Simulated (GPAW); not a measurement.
Crystal: ZrO2.

```
CELL_PARAMETERS angstrom
5.26000 0.00000 0.00000
0.00000 5.06800 0.00000
0.00000 0.00000 5.07700
ATOMIC_POSITIONS crystal
Zr 0.53000 0.73300 0.25000
Zr 0.47000 0.26700 0.75000
Zr 0.03000 0.26700 0.25000
Zr 0.97000 0.73300 0.75000
O 0.72900 0.46300 0.50000
O 0.27100 0.53700 0.00000
O 0.22900 0.53700 0.50000
O 0.77100 0.46300 0.00000
O 0.86100 0.93200 0.39400
O 0.13900 0.06800 0.89400
O 0.36100 0.06800 0.39400
O 0.63900 0.93200 0.89400
```

Measurements of this composition are mostly on another form, of space group No. 14.

Base run:

* Program: GPAW 26.7.0
* Functional: PBE
* Potentials or basis: GPAW PAW data sets (gpaw-data 1.2.1)
* Cutoff: 800 eV
* Basis: pw
* k mesh: 4 × 4 × 4
* Occupations: fermi-dirac, width 0.05 eV
* Spin: no spin polarisation
* Hubbard terms: Zr d U = 4 eV

Its results: band gap on the k mesh 4.83 eV, indirect (least direct gap 5.03 eV); pressure 13.2 GPa; largest force 0.382 eV/Å.

The run is repeated on the same cell with these changes: hubbard terms from Zr d U = 4 eV to none. What comes out?

Band gap on the k mesh 3.87 eV, indirect (least direct gap 4.00 eV); pressure 4.2 GPa; largest force 0.238 eV/Å.

The U term pushes filled and empty states of the shell apart.

Wall time of the runs with 12 atoms in the input: PBE+U single point, 8.8 min on one thread of Arm Neoverse V1; PBE band structure, 27 min on one thread of Intel Xeon at 2.7 GHz. This isn't a like-for-like benchmark. The hosts were shared with other jobs.
